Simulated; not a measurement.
**LuRu3B2**

The computed numbers are results of PBE, scalar-relativistic (no spin polarisation) in a plane-wave PAW code at 420 eV, Γ-centred 6×6×10 mesh, 0.05 eV Gaussian smearing. The datasets are the program's generated set soft_2.

```xyz
6
Lattice="5.4718 0.0000 0.0000 -2.7359 4.7387 0.0000 0.0000 0.0000 3.0194" Properties=species:S:1:pos:R:3 pbc="T T T"
Lu    0.0000    0.0000    0.0000
B     0.0000    3.1592    0.0000
B     2.7359    1.5796    0.0000
Ru    2.7359    0.0000    1.5097
Ru    1.3680    2.3694    1.5097
Ru   -1.3680    2.3694    1.5097
```

The chain of runs began from a cell as deposited in COD, expanded in volume.

The cell is relaxed to zero pressure at this level.

Path: Γ–M–K–Γ–A–L–H–A | L–M | H–K, with Γ = (0.000, 0.000, 0.000), M = (0.500, 0.000, 0.000), K = (0.333, 0.333, 0.000), A = (0.000, 0.000, 0.500), L = (0.500, 0.000, 0.500), H = (0.333, 0.333, 0.500) in reciprocal vectors of the calculation's cell.

Is it a metal or an insulator, and if it has a gap, where are the band edges on this path?

A metal: bands cross the Fermi level.

Bands as a text map, energy in eV from the Fermi level (dashes), each leg drawn with the same width:
```
  2.86 |  *    *****    *  *             *       **  *     ** ******    *  
  2.57 |     *************       *       ********  **     * ***  **    * **
  2.29 | ****             ***  *  *    **             *     *        *     
  2.00 |**                  ***********              * ***   * *           
  1.71 |                           *   * ****         *   **        *   *  
  1.43 |*                    ****   *********************** *   *  *       
  1.14 | ***              ***    ***** **************** ****  *    **    * 
  0.86 |    **************      *     *  *      ********   *     *** *    *
  0.57 |**                  ** * *    ***            * *              **   
  0.29 |***********      *******  *  * **           * * *      * ** *   *  
  0.00 |-****------**********---*--**----******----*---*-****---*--------**
 -0.29 |  *  ******* ***** *  ** **  ** ** ******* ***  * *********  *   **
 -0.57 |************** *  ******* ******         ***  ****    *  ********* 
 -0.86 | ***************** **    *    ***      **** ** *    **  ***** *  **
 -1.14 |   ***           ***      *  ****** ****   *  ***   * **     * **  
 -1.43 |***** *****     ******     ***   *****          ******* ***   *    
 -1.71 |  ** *     *** *** *      *  **    *        **  * *** **      ***  
 -2.00 |    * **********  *   *   *   ***           *  *   ********   *  **
 -2.29 |     * *****    **       *     * ******      **   *** *   *  * *   
 -2.57 |      *     *  *         *      **   ******* **     *      ** **** 
 -2.86 |       ****  ** *      **  ******      ******* ***   *********  * *
 -3.14 |    *********  ****    *  * *** ***     ** *******      ***      * 
 -3.43 |*********************** *  * *** ***********  *** ****** **********
 -3.71 |     ************      * **     *       ** * *       ******     ***
 -4.00 |   *********** ****     **       ** ****    *      ********        
 -4.29 |*******************************************************************
 -4.57 | ******************** *  ***************************** *******   **
 -4.86 |*****             ****  *  *************************  * *  *****   
        Γ      M      K      Γ      A      L      H      AL       MH      K
```

With 79 valence electrons in the calculation's cell and no magnetic order, the bands, two electrons each, can't all be full or empty: band theory demands a metal. (Only strong correlation, outside this picture, could make a Mott insulator of it.)

Spin–orbit coupling, which matters for such heavy elements, is left out. Spin polarisation wasn't tried.

Time and hardware: the PBE single point behind this (6 atoms in its input) took 28 s (wall time) on 4 threads of Arm Neoverse V1, with a peak memory of 0.69 GiB. Launch command: `dft run input.yaml --threads 4 --pin off --max-ram 8192MiB --backend cpu --events-out ev --progress --plain --runs-dir out`. The host was shared, and the program was a development build.
